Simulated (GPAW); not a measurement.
A calculation with GPAW 26.7.0 of LaBi (ASE script, structure by space group and Wyckoff sites):

File run.py:

```python
from ase.dft.bandgap import bandgap
from ase.io import write
from ase.spacegroup import crystal
from ase.units import GPa
from gpaw import GPAW, PW

# Bi 4b
# La 4a
atoms = crystal(['Bi', 'La'],
                basis=[[0.5, 0.0, 0.0],
                       [0.0, 0.0, 0.0]],
                spacegroup=225, setting=1,  # Fm-3m
                cellpar=[6.565, 6.565, 6.565, 90.0, 90.0, 90.0],
                primitive_cell=True)

calc = GPAW(mode=PW(800),
            xc='LDA',
            kpts={'size': (6, 6, 6), 'gamma': True},
            occupations={'name': 'fermi-dirac', 'width': 0.05},
            setups={'La': ':f,8.0'},
            nbands=27,
            convergence={'density': 1e-05, 'energy': 1e-05},
            maxiter=150,
            txt='gpaw.txt')
atoms.calc = calc
energy = atoms.get_potential_energy()
forces = atoms.get_forces()
stress = atoms.get_stress()
calc.write('gs.gpw')
write('result.traj', atoms)
print(f'Energy: {energy:.6f} eV')
print('Forces (eV/A):')
print(forces.round(4))
print('Stress (GPa):', (stress / GPa).round(3))
print('Fermi level:', round(calc.get_fermi_level(), 4), 'eV')
print(f'Gap: {bandgap(calc)[0]:.4f} eV, direct: {bandgap(calc, direct=True)[0]:.4f} eV')

path = atoms.cell.bandpath('GXWKGLUWLK,UX', npoints=80, eps=1e-4)
bs_calc = calc.fixed_density(kpts=path, symmetry='off', nbands=43,
                             convergence={'bands': 'CBM+6.0', 'eigenstates': 1e-6}, txt='bands.txt')
bs = bs_calc.band_structure()
bs.write('bs.json')
print(f'Gap on the path: {bandgap(bs_calc)[0]:.4f} eV')
```

Potentials or basis: the program's PAW data sets (release 1.2.1) made for this functional, pw.

Command:

```bash
$ OMP_NUM_THREADS=1 python run.py
```

Problem. Write the same calculation in another form: ASE script, structure from a POSCAR.

Solution. As run:

File run.py:

```python
from ase.dft.bandgap import bandgap
from ase.io import read, write
from ase.units import GPa
from gpaw import GPAW, PW

atoms = read('POSCAR')

calc = GPAW(mode=PW(800),
            xc='LDA',
            kpts={'size': (6, 6, 6), 'gamma': True},
            occupations={'name': 'fermi-dirac', 'width': 0.05},
            setups={'La': ':f,8.0'},
            nbands=27,
            convergence={'density': 1e-05, 'energy': 1e-05},
            maxiter=150,
            txt='gpaw.txt')
atoms.calc = calc
energy = atoms.get_potential_energy()
forces = atoms.get_forces()
stress = atoms.get_stress()
calc.write('gs.gpw')
write('result.traj', atoms)
print(f'Energy: {energy:.6f} eV')
print('Forces (eV/A):')
print(forces.round(4))
print('Stress (GPa):', (stress / GPa).round(3))
print('Fermi level:', round(calc.get_fermi_level(), 4), 'eV')
print(f'Gap: {bandgap(calc)[0]:.4f} eV, direct: {bandgap(calc, direct=True)[0]:.4f} eV')

path = atoms.cell.bandpath('GXWKGLUWLK,UX', npoints=60, eps=1e-4)
bs_calc = calc.fixed_density(kpts=path, symmetry='off', nbands=43,
                             convergence={'bands': 'CBM+6.0', 'eigenstates': 1e-6}, txt='bands.txt')
bs = bs_calc.band_structure()
bs.write('bs.json')
print(f'Gap on the path: {bandgap(bs_calc)[0]:.4f} eV')
```

POSCAR

```
LaBi
1.0
    0.0000000000      3.2825000000      3.2825000000
    3.2825000000      0.0000000000      3.2825000000
    3.2825000000      3.2825000000      0.0000000000
Bi La
1 1
Direct
    0.5000000000      0.5000000000      0.5000000000
    0.0000000000      0.0000000000      0.0000000000
```

Potentials or basis: the program's PAW data sets (release 1.2.1) made for this functional, pw.

Launch:

```console
$ OMP_NUM_THREADS=1 python run.py
```

Both were run:

|  | ASE script, structure by space group and Wyckoff sites | ASE script, structure from a POSCAR |
| --- | --- | --- |
| Pressure | -1.3 GPa | -1.3 GPa |
| Band gap along the path | none (metal or under the smearing width) | none (metal or under the smearing width) |

Keys that steer only the numerical path or the files written may differ.

Caveat: one-centre terms of the f shell are cut off; spin-orbit coupling is left out, which moves the levels of the heavy elements; U without spin polarisation on a metal has little footing; the U is typed as a test and isn't derived for this compound.

Of two timed runs behind this (LDA+U band structure; inputs of 2 atoms), the shorter took 90 s of wall time and the longer 2.1 min, on one thread of AMD EPYC 7R43 (Zen 3). The hosts were shared with other jobs, which can slow a run.
